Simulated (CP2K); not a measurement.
Crystal: ScF3.

```
Sc F
1.0
     4.01245    0.00000    0.00000
     0.00000    4.01245    0.00000
     0.00000    0.00000    4.01245
Sc F
1 3
Cartesian
  0.0000 0.0000 0.0000
  0.0000 0.0000 2.0062
  0.0000 2.0062 0.0000
  2.0062 0.0000 0.0000
```

Base run:

```yaml
Program: CP2K 2026.2
Functional: PBE
Potentials_or_basis: POTENTIAL_UZH Sc GTH-PBE-q11, F GTH-PBE-q7; TZVP-MOLOPT-PBE-GTH basis
Density_cutoff: 10204 eV
k_mesh: 7 × 7 × 7
Occupations: fermi-dirac, width 0.05 eV
Spin: no spin polarisation
```

Its results: band gap on the k mesh 6.23 eV, indirect (least direct gap 6.76 eV); pressure 3.7 GPa.

**Question.** The run is repeated on the same cell with these changes: functional from PBE to PBEsol; eps_default from 1.0E-10 to 1.0E-9. What comes out?

**Answer.** Band gap on the k mesh 6.21 eV, indirect (least direct gap 6.74 eV); pressure 0.8 GPa.

Caveats: the basis of atomic orbitals isn't converged, which shifts pressures, moduli and gaps; the potentials were made for another functional, which shifts forces and pressure (some runs).

A k mesh can miss the band edges.

Wall time of the runs with 4 atoms in the input: PBEsol band structure, 25 s; PBE band structure, 30 s. They ran on 2 threads of Arm Neoverse V1. Launch command: `OMP_NUM_THREADS=2 cp2k.psmp -i scf3_bands.inp -o scf3_bands.out`. This isn't a like-for-like benchmark. The hosts were shared with other jobs.
